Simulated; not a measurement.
B₂O: computed properties

Theory: DFT PBEsol, scalar-relativistic, plane waves, PAW.

Settings: cutoff 420 eV, Γ-centred mesh 18×18×4 on the computed 6-atom cell, Gaussian smearing of 0.10 eV; no spin polarisation.

The structure is relaxed at this level of theory with its symmetry kept. Whether it is the stable form of this composition wasn't checked.

```cif
data_structure
_symmetry_space_group_name_H-M 'P-3m1'
_symmetry_Int_Tables_number 164
_cell_length_a 2.5223
_cell_length_b 2.5223
_cell_length_c 10.1957
_cell_angle_alpha 90.000
_cell_angle_beta 90.000
_cell_angle_gamma 120.000
_cell_volume 56.17
loop_
_atom_site_label
_atom_site_type_symbol
_atom_site_symmetry_multiplicity
_atom_site_Wyckoff_symbol
_atom_site_fract_x
_atom_site_fract_y
_atom_site_fract_z
_atom_site_occupancy
B1 B 2 c 0.00000 0.00000 0.41417 1
B2 B 2 d 0.66667 0.33333 0.03093 1
O1 O 2 d 0.66667 0.33333 0.35962 1
```

| Property | Result |
| --- | --- |
| Space group | P-3m1 (No. 164) |
| Volume per atom | 9.36 Å³ |
| Formation energy from the elements' standard states (uncorrected) | -0.497 eV/atom |
| Kohn–Sham band gap | none (metal) |
| Density of states at the Fermi level | 1.15 states/eV per cell |
| Löwdin character within 0.5 eV of the Fermi level | B 2p 85 %, B 2s 14 % |
| Bader charges (e) | B (2 in the cell) 1.54, B (2 in the cell) 0.00, O (2 in the cell) -1.55 |

Each cell of B2O holds layers, and where no dispersion correction was added their binding is poorly described. Spin polarisation was left out, and a magnetic state may lie lower.

Time and hardware: 8 of the runs behind this (inputs of 2 to 12 atoms) took 0.59 to 99 s of wall time each (median 49 s), on 1 to 8 threads of Arm Neoverse V1 or Intel Xeon Platinum 8488C (Sapphire Rapids), where recorded. Among them: PBEsol cell relaxation, 22 s on 4 threads; PBEsol single point, 99 s on one thread. The times give a sense of scale, and aren't a controlled comparison. Some hosts were shared with other jobs. The program was a development build.
